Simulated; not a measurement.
# Rh (Fm-3m): further runs

The runs below take Rh through single point, Wannier functions, equation of state, elastic constants, electric field gradients, with PBE+D4, BLYP, revPBE+D4, PBEsol.

Everything below comes from runs of the program. Logs are shortened: lines on timing, memory, paths and dates and some standing lists are left out, and cuts for length are marked.

### 1 The structure

The structure is cubic, space group Fm-3m (No. 225). The conventional cell has a = 3.796 Å, b = 3.796 Å, c = 3.796 Å, α = 90.00°, β = 90.00°, γ = 90.00°. Rh (site symmetry m-3m) is surrounded by 12 Rh at 2.68 Å.

### 2 Single point, PBE+D4, collinear spin, program default start, 13.67 Å³/atom

input.yaml

```yaml
crystal:
  lattice:
    - [0.0, 1.89785, 1.89785]
    - [1.89785, 0.0, 1.89785]
    - [1.89785, 1.89785, 0.0]
  atoms:
    - { symbol: Rh, position: [0.0, 0.0, 0.0] }
hamiltonian:
  xc: pbe
  pseudopotentials: { kind: paw }
  dispersion: d4
magnetization:
  spin_polarized: true
kpoints:
  mp_grid: { grid: [12, 12, 12] }
scf:
  occupations: { method: tetrahedron }
output:
  forces: true
  stress: true
  write_density: true
  write_potential: true
  elf: true
  volumetric_format: npy
```

Potentials or basis: built-in PAW.

Launch:

```console
> dft run input.yaml --threads 2 --pin off --max-ram 5120MiB --backend cpu --events-out ev --progress --plain --runs-dir out
```

Log:

```text
Warning: output.forces, output.stress, relax.cell or npt_langevin: where a Kohn–Sham band that disperses or a degenerate level is filled in part under the method tetrahedron, the forces or the stress that this run publishes need not agree with its energy (scf.occupations.method in the input reference, under Limitations); prefer a smearing scheme for the forces or the stress
Warning: RAYON_NUM_THREADS=2 ignored (pool sized by the plan → 2); use --threads N
band count auto-derived: 14 (N_el = 17.0; filled up to band 9; 13 by the electrons, moments and atoms)
Engine: dft, aarch64-unknown-linux-gnu
Pseudopotentials: kind: paw
Pseudopotential: Rh, paw, valence charge 17, recommended cutoff 420 eV (normal), Rh.paw
Functional definition: PBE
  parameter kappa = 0.804
  parameter beta = 0.06672455060314922
  exchange = pbe_x(kappa = kappa, mu = beta*pi^2/3)
  correlation = pbe_c(beta = beta)
Crystal: 1 atoms, lattice volume = 13.671 Å³
Basis set: ecut = 420 eV, 283 PW (Γ), exchange–correlation on 36×36×36 points (8 copies of the dense FFT grid, shifted against one another)
Bands: 14, of which v1, the nominal top of the filled ones, is band 9 counted from 1 (8 counted from 0)
Symmetry: 48 space group operations
Space group: Fm-3m (ITA 225), of the structure as read, at distance tolerance 2.4e-5 Å
k-points: 72 of 1728
Non-local potential: Rh, projectors of the file, l = 0: 3, l = 1: 2, l = 2: 2, l = 3: 1
PAW form: soft (Blöchl's): semilocal exchange-correlation on the pseudo side does not see the compensation charge
PAW one-centre angular grid: Rh, 590 points (default); XC on 64 Gauss nodes
Initial density: superposition of atomic densities (chi_scale 0.1, normalization cell)
Initial wavefunctions: pseudopotential atomic-orbital guess
Functional: x = pbe(κ = 0.804, μ = 0.2195149727645171), c = pbe(β = 0.06672455060314922)
SCF iter   1: F=—  HF=-6404.215226 eV  |F-HF|=—  |Δ(HF+E_count)|=         —  Δρ=5.83e-2 (↑5.83e-2 ↓5.83e-2)  dr2=1.69e0  dr2_m=0.00e0  M=0.000 μB ∫|m|=0.000 μB  β_m=0.30  ethr=3.10e-3  ⟨swp⟩=5.8  Hψ=5533  notcnv=0
preconditioner: auto → none  [metal: no gap  n_scr=0 (ndim 8)  ℏωp=30.1 eV  f_vac=0.000]
SCF iter   2: F=—  HF=-6402.726166 eV  |F-HF|=—  |Δ(HF+E_count)|=    1.49e0  Δρ=1.17e-1 (↑1.04e-1 ↓1.17e-1)  dr2=7.04e-2  dr2_m=1.50e0  M=1.659 μB ∫|m|=1.659 μB  ethr=3.10e-3  ⟨swp⟩=2.6  Hψ=2334  notcnv=0  defer=49
Mixer restart at iter 2: flushing history
SCF iter   3: F=—  HF=-6403.524840 eV  |F-HF|=—  |Δ(HF+E_count)|=         —  Δρ=6.00e-2 (↑6.00e-2 ↓4.51e-2)  dr2=1.06e-1  dr2_m=3.16e-1  M=0.799 μB ∫|m|=0.822 μB  β_m=0.30  ethr=4.14e-4  ⟨swp⟩=3.9  Hψ=6228  notcnv=0  defer=49
SCF iter   4: F=—  HF=-6403.564742 eV  |F-HF|=—  |Δ(HF+E_count)|=   3.99e-2  Δρ=4.57e-2 (↑4.57e-2 ↓4.21e-2)  dr2=2.45e-2  dr2_m=2.27e-1  M=0.691 μB ∫|m|=0.717 μB  β_m=0.65  ethr=4.14e-4  ⟨swp⟩=2.3  Hψ=3508  notcnv=0  defer=116
SCF iter   5: F=—  HF=-6403.714397 eV  |F-HF|=—  |Δ(HF+E_count)|=   1.50e-1  Δρ=3.06e-2 (↑3.06e-2 ↓1.21e-2)  dr2=6.51e-2  dr2_m=5.01e-2  M=0.274 μB ∫|m|=0.310 μB  β_m=0.62  ethr=1.44e-4  ⟨swp⟩=2.1  Hψ=3845  notcnv=0  defer=110
SCF iter   6: F=—  HF=-6403.721809 eV  |F-HF|=—  |Δ(HF+E_count)|=   7.41e-3  Δρ=6.26e-3 (↑4.52e-3 ↓6.26e-3)  dr2=3.37e-3  dr2_m=1.85e-3  M=0.039 μB ∫|m|=0.068 μB  β_m=0.81  ethr=1.44e-4  ⟨swp⟩=2.5  Hψ=4117  notcnv=0  defer=107
SCF iter   7: F=—  HF=-6403.723801 eV  |F-HF|=—  |Δ(HF+E_count)|=   1.99e-3  Δρ=1.51e-3 (↑1.51e-3 ↓9.49e-4)  dr2=1.80e-4  dr2_m=1.14e-4  M=0.012 μB ∫|m|=0.018 μB  β_m=0.81  ethr=1.98e-5  ⟨swp⟩=2.6  Hψ=3726  notcnv=0  defer=97
Mixer restart at iter 7: flushing history
SCF iter   8: F=—  HF=-6403.723963 eV  |F-HF|=—  |Δ(HF+E_count)|=         —  Δρ=9.32e-5 (↑9.32e-5 ↓9.32e-5)  dr2=1.21e-6  dr2_m=0.00e0  M=0.000 μB ∫|m|=0.000 μB  β_m=0.81  ethr=1.06e-6  ⟨swp⟩=8.6  Hψ=5949  notcnv=0
SCF iter   9: F=—  HF=-6403.723970 eV  |F-HF|=—  |Δ(HF+E_count)|=   6.17e-6  Δρ=4.01e-5 (↑4.01e-5 ↓4.01e-5)  dr2=7.32e-7  dr2_m=0.00e0  M=0.000 μB ∫|m|=0.000 μB  β_m=0.68  ethr=7.11e-9  ⟨swp⟩=2.5  Hψ=2298  notcnv=0  defer=48
SCF iter  10: F=-6403.723966 eV  HF=-6403.723966 eV  |F-HF|=2.44e-8  |Δ(HF+E_count)|=   3.89e-6  Δρ=1.25e-5 (↑1.25e-5 ↓1.25e-5)  dr2=3.71e-8  dr2_m=0.00e0  M=0.000 μB ∫|m|=0.000 μB  ethr=5.88e-10  ⟨swp⟩=5.0  Hψ=5505  notcnv=0
SCF 1 converged in 10 iterations: F = -6403.723966 eV  dr2 = 3.71e-8
this state was not tested for a lower state beside it, because cold or Methfessel-Paxton smearing, or corrected tetrahedra, fill the levels in a way that the test cannot read (fill_not_monotonic; see scf.lower_state_search)
SCF converged after 10 iterations
Magnetization: 0.0000 μB (8.5000 up, 8.5000 down)
Absolute magnetization: 0.0000 μB (∫|ρ↑−ρ↓|)
Spin contamination: 0.0000 ħ² per cell (⟨S²⟩ above its minimum at these occupations)
Per-site moments (μB) at R_I (Å): [(0.0, 1.1071356488567838)]
Free energy (F): -6403.723966 eV
Harris-Foulkes:  -6403.723966 eV  (|F-HF|=2.44e-8)
Internal energy: -6403.723828 eV  (E = F + TS)
E sigma→0 (E₀):  -6403.723966 eV
Entropy (-TS):   -0.000138 eV (-0.138 meV/atom)
Fermi energy:    22.521148 eV
--- Per-component energies (eV) ---
  E_band       = -83.057385
  E_kinetic    = 573.629733
  E_local      = -1555.917180  (includes V_loc(G=0)·N_el)
  E_nonlocal   = 354.388749
  E_hartree    = 547.333107
  E_xc         = -222.134635
  E_vxc        = -278.895221  (∫ρ·V_xc dr)
  E_paw        = -3586.818935  (= ΣΔE_a)
  E_vpaw       = -270.938869  (= ΣTr[D̂ρ^β])
  E_aug_tail   = 0.000839  (compensation charges beyond the density's cutoff)
  E_ewald      = -2513.356200
  E_disp       = -0.849307  (pairwise vdW)
  E_smearing   = -0.000138  (= −TS)
  E_closure    = 0.000000  (closes the sum)
  Σ components = -6403.723966   (vs F -6403.723966, Δ=0.00e0)
--- Forces (eV/Å), atoms counted from 1 ---
  atom   1  Rh     0.00000000    -0.00000000    -0.00000000
  max |Σ_I F_I| component: 1.58e-30 eV/Å
--- Stress (GPa, compression-positive) ---
       -1.624960       0.000000       0.000000
        0.000000      -1.624960       0.000000
       -0.000000      -0.000000      -1.624960
  P = ⅓ Tr σ = -1.6250 GPa (-16.250 kbar)
--- Band table (eV; the first three rows and the last of 144) ---
  k-point 0 ↑: bands = ["-56.3649", "-23.8242", "-23.8242", "-23.8242", "14.5490", "19.4346", "19.4346", "19.4346", "21.5369", "21.5369", "38.3516", "43.7137", "43.7137", "43.7137"]
  k-point 1 ↑: bands = ["-56.3572", "-23.8758", "-23.8311", "-23.8311", "14.8273", "19.3157", "19.5416", "19.5416", "21.4799", "21.4799", "38.7442", "42.4070", "44.1198", "44.1198"]
  k-point 2 ↑: bands = ["-56.3361", "-24.0158", "-23.8502", "-23.8502", "15.5662", "19.1053", "19.7577", "19.7577", "21.4327", "21.4327", "39.5845", "40.1271", "45.2487", "45.2487"]
  k-point 71 ↓: bands = ["-56.2108", "-24.3157", "-24.3157", "-24.1064", "17.4801", "18.7109", "18.7109", "21.3243", "23.5414", "32.2142", "32.2142", "33.8351", "35.2478", "48.0101"]
```

Run time: 1.4 s. Hardware: 2 threads of Arm Neoverse V1, shared host; peak memory 0.26 GiB.

What came out:

```yaml
Free_energy: -6403.7240 eV
Pressure: -1.6 GPa
Band_gap_on_the_k_mesh: none (metal or under the smearing width)
Net_moment: 0.00 μB per cell
Absolute_moment: 0.00 μB per cell
```

Caveat: pairwise dispersion overbinds metals, which lowers pressure and volume; with tetrahedron occupations forces and stress needn't match the slope of the energy.

### 3 Wannier functions, PBE+D4, collinear spin, program default start

run.py

```python
import json

import ase.io
import numpy as np
import spglib

import dft as az

atoms = ase.io.read("Rh.cif")
cell, frac, numbers = spglib.find_primitive((atoms.cell[:], atoms.get_scaled_positions(), atoms.numbers), symprec=1e-5)
atoms = ase.Atoms(numbers, cell=cell, scaled_positions=frac, pbc=True)

calculation = (
    az.Crystal.from_ase(atoms)
    .calculation()
    .kpoints(12, 12, 12)
    .functional("pbe", dispersion="d4")
    .pseudopotentials(kind="paw")
    .spin("collinear")
    .scf(extra_bands=14)
    .occupations(method="tetrahedron")
    .wannier(mesh=(6, 6, 6), projections=(az.TrialShell(site=0, l="d"), az.TrialShell(site=0, l="s")),
        minimise=True, disentanglement_window=(6.5, 38.5), disentanglement_frozen_window=(9.5, 23.0),
        write_xyz=True)
)
outcome = calculation.run(threads=2, events_out="events.jsonl")

report = outcome.report
for line in open("events.jsonl"):
    event = json.loads(line)
    if event["event"] == "scf_iter":
        d = event["data"]
        print(f"SCF {d['iter']:3d}  HF = {d['harris_foulkes_ev']:.6f} eV  dr2 = {d['dr2_ev']:.2e} eV")
    elif event["event"] in ("relax_step", "md_step"):
        d = event["data"]
        print(f"{event['event']} {d['step']:3d}  E = {d['lagrangian_ev']:.6f} eV")
np.set_printoptions(precision=5, suppress=True, linewidth=110)
print("converged:", report["converged"], "after", report["n_iterations"], "iterations")
print(f"free energy {report['free_energy_ev']:.6f} eV, Fermi level {report['fermi_energy_ev']:.4f} eV")
for key in ("band_edges_ev", "magnetization_mub", "site_moments_mub", "site_moments_nc_mub", "forces_ev_ang",
                "stress_gpa"):
    if report.get(key) is not None:
        print(key, np.array(report[key]), sep="\n")
```

Rh.cif

```cif
data_Rh
_cell_length_a 3.79570000
_cell_length_b 3.79570000
_cell_length_c 3.79570000
_cell_angle_alpha 90.00000000
_cell_angle_beta 90.00000000
_cell_angle_gamma 90.00000000
_space_group_name_H-M_alt 'Fm-3m'
_space_group_name_Hall '-F 4 2 3'
_space_group_IT_number 225
loop_
_space_group_symop_operation_xyz
'x,y,z'
'-x,-y,-z'
'-y,x,z'
'y,-x,-z'
'-x,-y,z'
'x,y,-z'
'y,-x,z'
'-y,x,-z'
'x,-y,-z'
'-x,y,z'
'-y,-x,-z'
'y,x,z'
'-x,y,-z'
'x,-y,z'
'y,x,-z'
'-y,-x,z'
'z,x,y'
'-z,-x,-y'
'z,-y,x'
'-z,y,-x'
'z,-x,-y'
'-z,x,y'
'z,y,-x'
'-z,-y,x'
'-z,x,-y'
'z,-x,y'
'-z,-y,-x'
'z,y,x'
'-z,-x,y'
'z,x,-y'
'-z,y,x'
'z,-y,-x'
'y,z,x'
'-y,-z,-x'
'x,z,-y'
'-x,-z,y'
'-y,z,-x'
'y,-z,x'
'-x,z,y'
'x,-z,-y'
'-y,-z,x'
'y,z,-x'
'-x,-z,-y'
'x,z,y'
'y,-z,-x'
'-y,z,x'
'x,-z,y'
'-x,z,-y'
'x,y+1/2,z+1/2'
'-x,-y+1/2,-z+1/2'
'-y,x+1/2,z+1/2'
[... 62 lines left out ...]
'-z+1/2,-x,-y+1/2'
'z+1/2,-y,x+1/2'
'-z+1/2,y,-x+1/2'
'z+1/2,-x,-y+1/2'
'-z+1/2,x,y+1/2'
'z+1/2,y,-x+1/2'
'-z+1/2,-y,x+1/2'
'-z+1/2,x,-y+1/2'
'z+1/2,-x,y+1/2'
'-z+1/2,-y,-x+1/2'
'z+1/2,y,x+1/2'
'-z+1/2,-x,y+1/2'
'z+1/2,x,-y+1/2'
'-z+1/2,y,x+1/2'
'z+1/2,-y,-x+1/2'
'y+1/2,z,x+1/2'
'-y+1/2,-z,-x+1/2'
'x+1/2,z,-y+1/2'
'-x+1/2,-z,y+1/2'
'-y+1/2,z,-x+1/2'
'y+1/2,-z,x+1/2'
'-x+1/2,z,y+1/2'
'x+1/2,-z,-y+1/2'
'-y+1/2,-z,x+1/2'
'y+1/2,z,-x+1/2'
'-x+1/2,-z,-y+1/2'
'x+1/2,z,y+1/2'
'y+1/2,-z,-x+1/2'
'-y+1/2,z,x+1/2'
'x+1/2,-z,y+1/2'
'-x+1/2,z,-y+1/2'
'x+1/2,y+1/2,z'
'-x+1/2,-y+1/2,-z'
'-y+1/2,x+1/2,z'
'y+1/2,-x+1/2,-z'
'-x+1/2,-y+1/2,z'
'x+1/2,y+1/2,-z'
'y+1/2,-x+1/2,z'
'-y+1/2,x+1/2,-z'
'x+1/2,-y+1/2,-z'
'-x+1/2,y+1/2,z'
'-y+1/2,-x+1/2,-z'
'y+1/2,x+1/2,z'
'-x+1/2,y+1/2,-z'
'x+1/2,-y+1/2,z'
'y+1/2,x+1/2,-z'
'-y+1/2,-x+1/2,z'
'z+1/2,x+1/2,y'
'-z+1/2,-x+1/2,-y'
'z+1/2,-y+1/2,x'
'-z+1/2,y+1/2,-x'
'z+1/2,-x+1/2,-y'
'-z+1/2,x+1/2,y'
'z+1/2,y+1/2,-x'
'-z+1/2,-y+1/2,x'
'-z+1/2,x+1/2,-y'
'z+1/2,-x+1/2,y'
'-z+1/2,-y+1/2,-x'
'z+1/2,y+1/2,x'
'-z+1/2,-x+1/2,y'
'z+1/2,x+1/2,-y'
'-z+1/2,y+1/2,x'
'z+1/2,-y+1/2,-x'
'y+1/2,z+1/2,x'
'-y+1/2,-z+1/2,-x'
'x+1/2,z+1/2,-y'
'-x+1/2,-z+1/2,y'
'-y+1/2,z+1/2,-x'
'y+1/2,-z+1/2,x'
'-x+1/2,z+1/2,y'
'x+1/2,-z+1/2,-y'
'-y+1/2,-z+1/2,x'
'y+1/2,z+1/2,-x'
'-x+1/2,-z+1/2,-y'
'x+1/2,z+1/2,y'
'y+1/2,-z+1/2,-x'
'-y+1/2,z+1/2,x'
'x+1/2,-z+1/2,y'
'-x+1/2,z+1/2,-y'
loop_
_atom_site_label
_atom_site_type_symbol
_atom_site_symmetry_multiplicity
_atom_site_Wyckoff_symbol
_atom_site_fract_x
_atom_site_fract_y
_atom_site_fract_z
_atom_site_occupancy
Rh1 Rh 4 a 0.0000000000 0.0000000000 0.0000000000 1
```

Potentials or basis: built-in PAW.

Launch:

```console
> python run.py
```

Log:

```text
DeckWarning: basis.ecutwfc = 420 eV, auto-derived from the records' recommended cutoffs: set by Rh (normal level)
PlacementWarning: RAYON_NUM_THREADS=2 ignored (pool sized by the plan → 2); use plan(threads=…)
RunWarning: this spin-polarised run has no starting moment large enough to seed its density, so its SCF can try parallel moments of its own, which can die out, and starts no order whose moments cancel. Behind that start scf.lower_state_search: light tries no other order and makes no probe for moments, and off searches nothing, so another order or size of moments can lie lower. To look for one, give starting moments (crystal.atom [...]
SCF   1  HF = -6404.215332 eV  dr2 = 1.69e+00 eV
SCF   2  HF = -6402.726488 eV  dr2 = 7.09e-02 eV
SCF   3  HF = -6403.525099 eV  dr2 = 1.07e-01 eV
SCF   4  HF = -6403.564771 eV  dr2 = 2.46e-02 eV
SCF   5  HF = -6403.714186 eV  dr2 = 6.53e-02 eV
SCF   6  HF = -6403.721794 eV  dr2 = 3.36e-03 eV
SCF   7  HF = -6403.723798 eV  dr2 = 1.82e-04 eV
SCF   8  HF = -6403.723958 eV  dr2 = 1.27e-06 eV
SCF   9  HF = -6403.723965 eV  dr2 = 7.60e-07 eV
SCF  10  HF = -6403.723961 eV  dr2 = 3.93e-08 eV
converged: True after 10 iterations
free energy -6403.723961 eV, Fermi level 22.5212 eV
magnetization_mub
0.0
site_moments_mub
[0.]
```

wannier.dn.spreads.toml:

```text
omega_i_ang2 = 5.377677457264916
omega_d_ang2 = 0.1631551021070749
omega_od_ang2 = 0.8951964256999263
omega_total_ang2 = 6.436028985071918
least_projectability = 1.9568571180952846e-10
b_vectors_match_mmn = true
n_iter = 103
converged = true
rejected_fitted_steps = 3
dis_converged = true
dis_n_iter = 224
dis_n_moved = 0
dis_level_miss = 0.009734887097241976

[[wannier]]
r = [-0.0561273377438315, 0.0000028882766557312877, 0.0000010054556814963607]
spread = 0.8675373120240247

[[wannier]]
r = [-0.04756635244390123, 0.03993674440688429, -0.03994796509881464]
spread = 0.8916265704071904

[[wannier]]
r = [-0.04756666871162528, -0.03994075572901155, 0.0399439754491896]
spread = 0.8916269019366428

[[wannier]]
r = [0.07815933344276493, 0.04890155466113248, -0.04890578657126709]
spread = 0.9269724630071473

[[wannier]]
r = [0.07815917480207094, -0.04890090901269596, 0.04890841044507957]
spread = 0.9269733900174961

[[wannier]]
r = [0.9439347707558862, -0.9488960518719157, -0.948896278008753]
spread = 1.9312923476797335

[[curvature_check]]
after_line_search = 43
omega_tilde_before_ang2 = 1.0586598697211604
krylov_steps = 49
lowest_ritz_value_ang2 = -5.166677282321171e-5
residual_ang2 = 2.637099693938531e-14
settled = true
first_negative_step = 15
curvature_along_ang2 = -5.16667728232117e-5
angle_rad = 0.1313198267741384
omega_tilde_after_ang2 = 1.0586593371729445
outcome = "escaped"

[[curvature_check]]
after_line_search = 103
omega_tilde_before_ang2 = 1.0583515278070013
krylov_steps = 46
lowest_ritz_value_ang2 = 0.0032659951324682203
residual_ang2 = 2.198273397049129e-11
settled = true
outcome = "no-negative-curvature"
```

wannier.dn.win:

```text
! dft wannier90 interface
! projections by site (counted from 0) and shell: 0 4D, 0 5S
! states of the run's bands (counted from 1): 1-13
num_bands = 13
num_wann  = 6
num_iter  = 2000
dis_win_min = 6.5
dis_win_max = 38.5
dis_froz_min = 9.5
dis_froz_max = 23.0
dis_num_iter = 10000
guiding_centres = true
write_xyz = true

begin unit_cell_cart
Ang
                      0.0                  1.89785                  1.89785
                  1.89785                      0.0                  1.89785
                  1.89785                  1.89785                      0.0
end unit_cell_cart

begin atoms_frac
Rh                       0.0                      0.0                      0.0
end atoms_frac

mp_grid = 6 6 6

begin kpoints
                      0.0                      0.0                      0.0
                      0.0                      0.0      0.16666666666666666
                      0.0                      0.0       0.3333333333333333
                      0.0                      0.0                      0.5
                      0.0                      0.0       0.6666666666666666
                      0.0                      0.0       0.8333333333333334
[... 208 lines left out ...]
       0.8333333333333334       0.8333333333333334       0.6666666666666666
       0.8333333333333334       0.8333333333333334       0.8333333333333334
end kpoints

! the run's levels, as it left them, place the level below, alone or with this mesh's (scf_levels_not_solved_further: tetrahedron_occupations)
fermi_energy = 22.521154113026636

begin projections
f=0.0,0.0,0.0: d
f=0.0,0.0,0.0: s
end projections
```

Wall time 4.7 s (2 threads of Arm Neoverse V1, shared host); peak memory 0.41 GiB.

Results:

* Free energy: -6403.7240 eV
* Band gap on the k mesh: none (metal or under the smearing width)
* Net moment: 0.00 μB per cell
* Absolute moment: 0.00 μB per cell

Caveat: pairwise dispersion overbinds metals, which lowers pressure and volume.

(Part 1 of 2 ends here.)
